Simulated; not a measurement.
## LiPb under pressure: fit and missing row

LiPb, Pm-3m, a = 3.575 Å. The structure is a COD entry; whether it is the stable form wasn't checked. The program: PBE, PAW, 420 eV, Γ-centred 12×12×12 mesh on 2 atoms, Gaussian smearing 0.10 eV; no spin polarisation. Cell and atoms are relaxed at each pressure, and no other structure is tried, so the rows at high pressure may lie past a change of phase.

| V (Å³/atom) | P (GPa) |
| --- | --- |
| 11.848 | 89.99 |
| 13.757 | 49.98 |
| 15.990 | 24.98 |
| 18.194 | 12.03 |
| 20.679 | 4.00 |
| ? | 0.99 |
| 22.847 | 0.00 |
| 23.656 | -1.04 |

Q: Take V0 = 22.847 Å³/atom, fit the third-order Birch–Murnaghan form to the other rows, and predict the missing volume.

A: With the Eulerian strain f = ½[(V0/V)^(2/3) − 1] and y = P/[3f(1 + 2f)^(5/2)], the form is the line y = B0 + 1.5 B0 (B0′ − 4) f. Rows (f, y): 0.27463, 36.6; 0.20120, 35.6; 0.13429, 34.2; 0.08197, 33.5; 0.03436, 32.9; -0.01147, 32.0. Means f = 0.1192, y = 34.133; Σ(Δf)² = 0.05677, ΣΔfΔy = 0.9116; the slope is their ratio. y = 32.22 + 16.06 f GPa, so B0 = 32.2 GPa and B0′ = 4 + 2 × (16.06)/(3 × 32.22) = 4.33. P = 0.99 GPa is met at f = 0.00971 (y = 32.38), so V = V0 (1 + 2f)^(−3/2) = 22.197 Å³/atom. The run gave 22.194 Å³/atom, so the fit is 0.003 Å³/atom too high, within the rms miss on the fitted rows (0.008 Å³/atom).

The mesh isn't the same in all rows (12×12×12, 14×14×14). Spin–orbit coupling is left out, which can shift energies with elements as heavy as these.

Timing: 8 of the runs behind this (inputs of 2 atoms) took 8.7 to 32 s of wall time each (median 22 s), on one thread of AMD EPYC 9R45 (Zen 5), where recorded. Of these: PBE cell relaxation, 8.7 s. Launch command of the longest: `dft run input.yaml --threads 1 --pin off --max-ram 1331MiB --backend cpu --events-out ev --progress --plain --runs-dir out`. Some hosts were shared with other jobs. The program was a development build.
